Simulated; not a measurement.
## Substitutions in WS2

All numbers below come from DFT r2SCAN, scalar-relativistic, plane waves, PAW. Settings: 500 eV cutoff, 12×12×12 k-mesh, Gaussian smearing of 0.02 eV, no spin polarisation.

Starting point, cell and atoms relaxed:

```cif
data_structure
_symmetry_space_group_name_H-M 'P 1'
_symmetry_Int_Tables_number 1
_cell_length_a 6.8074
_cell_length_b 6.8074
_cell_length_c 6.8074
_cell_angle_alpha 27.034
_cell_angle_beta 27.034
_cell_angle_gamma 27.034
_cell_volume 57.48
loop_
_atom_site_label
_atom_site_type_symbol
_atom_site_fract_x
_atom_site_fract_y
_atom_site_fract_z
_atom_site_occupancy
W1 W 0.00067 0.00067 0.00067 1
S1 S 0.41330 0.41330 0.41330 1
S2 S 0.25473 0.25473 0.25473 1
```

Each substitution replaces an element on all its sites; cell and atoms are then relaxed within the symmetry of the start. The crystals needn't be the stable forms of their compositions. Lengths are those of the primitive cell. Mesh and smearing follow each crystal's size and gap, and all runs are without spin polarisation. Gaps are generalised Kohn–Sham gaps, read on the k-mesh where the zone wasn't searched.

Energies of formation count from the elements' standard states in the same functional (gases as molecules, bromine and mercury as crystals, carbon as graphite, phosphorus as black phosphorus), at zero temperature and without zero-point motion.

A cell with an odd number of electrons and no spin polarisation is a metal by construction and may be lower with spin. Spin-orbit coupling is left out, which matters for the bands and energies of heavy elements.

| formula | V (Å³/atom) | a (Å) | b (Å) | c (Å) | gap (eV) | space group | ΔH_f (eV/atom) |
| --- | --- | --- | --- | --- | --- | --- | --- |
| WS2 | 19.16 | 6.807 | 6.807 | 6.807 | 1.37 | R3m (160) | -0.906 |

(1) One substitution gave 21.89 Å³/atom, a gap of 1.39 eV and a formation energy of -0.611 eV/atom. Which?
A. W→Ta
B. W→Mo
C. S→Se

Results:

(1) C. WSe2.

Time and hardware: 11 of the runs behind this took 8.1 s to 28 min of wall time each (median 41 s), on 1 to 10 threads of various AMD EPYC, Arm Neoverse and Intel Xeon processors (where recorded). Launch command of the longest: `dft run input.yaml --threads 1 --pin off --max-ram 2560MiB --backend cpu --events-out ev --progress --plain --runs-dir out`. Some hosts were shared, and the program was a development build.
